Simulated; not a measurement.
Computed with DFT PBE, scalar-relativistic, plane waves, PAW. Settings: cutoff 420 eV, Γ-centred meshes spaced at most about 0.3 Å⁻¹, and about 0.25 Å⁻¹ or finer for metals (2π included), Gaussian smearing. No spin polarisation.

These are static total energies at zero pressure.

Compare these two cells of GaI3, each relaxed at this level.

A.

```
Ga I
1.0
     6.70713    0.00000    0.00000
    -3.35357    5.80855    0.00000
     0.00000    0.00000    4.30478
Ga I
1 3
Direct
  0.00000 0.00000 0.50000
  0.50000 0.00000 0.00000
  0.00000 0.50000 0.00000
  0.50000 0.50000 0.00000
```

B.

```
Ga I
1.0
    10.31815    0.00000    0.00000
     0.00000    6.93846    0.00000
    -3.99473    0.00000   11.99633
Ga I
4 12
Direct
  0.18783 0.98986 0.04770
  0.81217 0.48986 0.45230
  0.81217 0.01014 0.95230
  0.18783 0.51014 0.54770
  0.32411 0.19873 0.20656
  0.67589 0.69873 0.29344
  0.67589 0.80127 0.79344
  0.32411 0.30127 0.70656
  0.30839 0.76642 0.95295
  0.69161 0.26642 0.54705
  0.69161 0.23358 0.04705
  0.30839 0.73358 0.45295
  0.00500 0.20707 0.89184
  0.99500 0.70707 0.60816
  0.99500 0.79293 0.10816
  0.00500 0.29293 0.39184
```

Problem. Which form is favoured at zero pressure, and by what margin per atom?

Solution. B is lower, by 0.65 eV/atom. A has space group P6/mmm (No. 191), 41.9 Å³/atom and no gap on its mesh; B has space group P2_1/c (No. 14), 53.7 Å³/atom and a gap of 2.38 eV. Counting I atoms around Ga (those within 1.25 times the shortest such distance or 1.15 times the sum of covalent radii; the shortest distance is added where it is long for a bond), A has Ga 12 from 4.0 Å and B has Ga 4. In A, Ga has 12 I at 3.98 Å and 2 Ga at 4.30 Å (long contacts); I has 4 I at 3.35 Å, 4 Ga at 3.98 Å and 2 I at 4.30 Å. In B, around Ga lie 2 I at 2.52 Å and 2 I at 2.71–2.72 Å; I on its first site is surrounded by 1 Ga at 2.52 Å; around I on its second site lies 1 Ga at 2.52 Å; 1 more site not described. Origin: A, invented; B, reached from a cell as deposited in COD, among other starts.

Weakly bound directions are ill-defined at this level, which has no dispersion term (P6/mmm, P2_1/c), and this can change margins and order among such cells. Spin–orbit coupling, which can matter for I, is left out. Kohn–Sham gaps at this level usually fall short of measured ones. The missing spin–orbit coupling can work the other way here. The zero gap of P6/mmm may come from the functional, which often closes small gaps. Cells relaxed within their symmetry can be saddle points.
